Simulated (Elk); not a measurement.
## Density of states of Fe

Space group P-1 (No. 2). a = 2.415 Å, b = 2.647 Å, c = 4.273 Å, α = 89.96°, β = 89.90°, γ = 63.01°
| atom | site | symmetry | x | y | z |
| --- | --- | --- | --- | --- | --- |
| Fe | 2i | 1 | 0.8630 | 0.7705 | 0.7500 |

The runs use the primitive cell with vectors (2.415, 0.000, 0.000), (1.201, 2.359, 0.000), (0.007, 0.000, 4.273) Å, to which the k mesh refers.

The cell is the one relaxed in the Materials Project (mp-1271198), not relaxed further here; entries there can be hypothetical.

Runs of this kind can end on a higher state of the open shell or of the magnetic order, so this needn't be the ground state of the method.

Method: DFT, PBE, all-electron APW+lo, Dirac cores, scalar-relativistic bands (Elk 11.2.3 with local patches).

The runs use a Γ-centred 15×14×8 k mesh, Fermi–Dirac smearing of 0.0272 eV, R·Kmax = 8 on the mean sphere radius, lmax = 10, spin-polarised from start moments Fe1 up, Fe2 up, ending with a cell moment of 5.02 μB; no run of a second program bears this one out, and levels, gaps and moments can depend on Elk's basis and start.

Question: Which of the resolved shells contributes most within 0.3 eV of the Fermi level?

Answer: Fe d, with 82 % of all states there; Fe p follows with 3 %.

Question: Where is the centre of the filled Fe d states between -15 eV and the top of the filled states?

Answer: -1.96 eV from the Fermi level.

Question: Tabulate the density of states.

Answer: States per eV and cell, averaged over 0.4 eV, from -8.6 to 6.6 eV, with energies (bin centres) from the Fermi level; empty bins are left out. The partial columns, the largest 4 alone, are parts inside the muffin-tin spheres by angular momentum, or the part between the spheres (interstitial), summed over atoms of an element and both spins.
```
E (eV)  spin-up  spin-down  Fe d  interstitial  Fe p  Fe s
  -8.5     0.00       0.00  0.00          0.00  0.00  0.00
  -8.1     0.03       0.01  0.00          0.02  0.00  0.01
  -7.7     0.06       0.04  0.00          0.06  0.00  0.03
  -7.4     0.08       0.06  0.00          0.09  0.00  0.05
  -7.0     0.10       0.08  0.00          0.11  0.01  0.06
  -6.6     0.12       0.10  0.01          0.13  0.01  0.07
  -6.2     0.15       0.12  0.01          0.16  0.02  0.08
  -5.8     0.19       0.14  0.03          0.19  0.02  0.09
  -5.4     0.26       0.16  0.06          0.23  0.03  0.10
  -5.0     0.51       0.18  0.20          0.33  0.04  0.13
  -4.7     1.13       0.22  0.64          0.50  0.05  0.15
  -4.3     1.62       0.27  1.09          0.59  0.07  0.13
  -3.9     1.61       0.35  1.23          0.55  0.07  0.10
  -3.5     1.89       0.54  1.65          0.60  0.08  0.09
  -3.1     2.11       0.75  2.00          0.66  0.09  0.09
  -2.7     2.28       0.92  2.33          0.68  0.11  0.08
  -2.3     2.39       1.10  2.66          0.68  0.11  0.05
  -2.0     2.61       1.28  3.13          0.63  0.10  0.03
  -1.6     2.35       1.82  3.36          0.67  0.12  0.02
  -1.2     2.36       1.90  3.51          0.60  0.12  0.02
  -0.8     2.99       1.75  4.11          0.50  0.10  0.02
  -0.4     1.91       1.61  3.03          0.38  0.08  0.02
   0.0     0.71       1.47  1.80          0.29  0.07  0.02
   0.4     0.37       1.59  1.59          0.27  0.07  0.02
   0.7     0.32       1.83  1.80          0.27  0.06  0.02
   1.1     0.33       1.88  1.86          0.25  0.06  0.02
   1.5     0.30       1.84  1.85          0.21  0.06  0.02
   1.9     0.28       2.80  2.78          0.21  0.06  0.02
   2.3     0.27       2.44  2.43          0.19  0.06  0.02
   2.7     0.25       0.77  0.77          0.16  0.07  0.03
   3.1     0.23       0.48  0.46          0.16  0.07  0.03
   3.4     0.22       0.40  0.36          0.16  0.08  0.02
   3.8     0.21       0.35  0.30          0.16  0.08  0.02
   4.2     0.20       0.32  0.25          0.16  0.08  0.02
   4.6     0.19       0.29  0.22          0.16  0.08  0.02
   5.0     0.18       0.26  0.19          0.15  0.08  0.02
   5.4     0.15       0.24  0.16          0.14  0.07  0.02
   5.8     0.11       0.22  0.13          0.12  0.06  0.02
   6.1     0.11       0.20  0.12          0.11  0.05  0.03
   6.5     0.19       0.17  0.13          0.13  0.05  0.05
```

Cost: a run of the Elk calculation behind this (2 atoms in its input) took 21 min of wall time on one thread of Intel Xeon 6975P-C (Granite Rapids). The command was `OMP_NUM_THREADS=1 elk`. The host was shared with other jobs, which can slow a run.
